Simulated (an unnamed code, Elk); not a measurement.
# CdO: levels with and without spin–orbit coupling

```
CELL_PARAMETERS angstrom
0.00000 2.36099 2.36099
2.36099 0.00000 2.36099
2.36099 2.36099 0.00000
ATOMIC_POSITIONS crystal
Cd 0.00000 0.00000 0.00000
O 0.50000 0.50000 0.50000
```

Atom numbers follow the list: Cd1, O2.

Structure from Materials Project entry mp-1132 (possibly hypothetical), not relaxed further.

All numbers are computed: DFT, PBE, all-electron APW+lo, Dirac cores, scalar-relativistic bands (Elk 11.2.3 with local patches); DFT, PBE, all-electron APW+lo, Dirac cores, scalar-relativistic bands with second-variational spin-orbit coupling (Elk 11.2.3 with local patches).

Numerical set-up: a Γ-centred 11×11×11 k mesh, Fermi–Dirac smearing of 0.0544 eV, R·Kmax = 8 on the mean sphere radius, lmax = 10, no spin polarisation; the unnamed code's LAPW agrees with Elk's plain run of this crystal in finding no gap (where the two part, Elk's levels and gaps are left out).

Levels between -6 and 4 eV, each run counted from its own valence-band top where it has a gap, else its Fermi level. Scalar levels are listed once for both spins; with the coupling every spinor state is counted. Levels near the edges of the range can cross them.

Question: At Γ (0.000, 0.000, 0.000) the scalar-relativistic levels are -1.50 (×3), -0.62. What are they with spin–orbit coupling?

Answer: -1.55 (×2), -1.48 (×4), -0.63 (×2).

Question: At X (0.500, 0.000, 0.500) the scalar-relativistic levels are -5.90, -4.41, -2.44 (×2), 3.67. What are they with spin–orbit coupling?

Answer: -5.95 (×2), -5.72 (×2), -4.41 (×2), -2.48 (×2), -2.41 (×2), 3.66 (×2).

Wall times with 2 atoms in the input: unnamed code, 27 s, on one thread (processor not recorded). The unnamed code was a development build.
